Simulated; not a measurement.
**A sublattice moved along a line in GaN**

Computed with DFT LDA, scalar-relativistic, plane waves, PAW. Settings: plane waves to 420 eV, k-mesh 12×12×6 (Γ-centred), Gaussian smearing 0.05 eV. No spin polarisation. Energies are free energies at this smearing, counted from the undisturbed cell; pressure is positive in compression.

Reference structure (as given, not relaxed at this level; it stands at -4.5 GPa):

```yaml
crystal:
  lattice:
    - [3.18000, 0.00000, 0.00000]
    - [-1.59000, 2.75396, 0.00000]
    - [0.00000, 0.00000, 5.16600]
  atoms:
    - { symbol: Ga, position: [0.33333, 0.66667, 0.00000] }
    - { symbol: Ga, position: [0.66667, 0.33333, 0.50000] }
    - { symbol: N, position: [0.33333, 0.66667, 0.37500] }
    - { symbol: N, position: [0.66667, 0.33333, 0.87500] }
```

Every Ga atom is moved by x along the Cartesian unit vector (1.000, 0.000, 0.000); the cell and all other atoms stay fixed.

```json
{"x (Å)": "-0.5000", "ΔE (meV/cell)": "3686.8"}
{"x (Å)": "-0.2500", "ΔE (meV/cell)": "804.8"}
{"x (Å)": "0.0000", "ΔE (meV/cell)": "0.0"}
{"x (Å)": "0.1250", "ΔE (meV/cell)": "193.6"}
{"x (Å)": "0.3750", "ΔE (meV/cell)": "1922.3"}
```

Run times: 5 of the runs behind this (LDA single point; inputs of 4 atoms) needed 16 to 38 s of wall time each (median 37 s), on one thread (processor not recorded). Launch command: `dft run input.yaml --threads 1 --pin off --max-ram 1228MiB --backend cpu --events-out ev --progress --plain --runs-dir out`. The program was a development build.
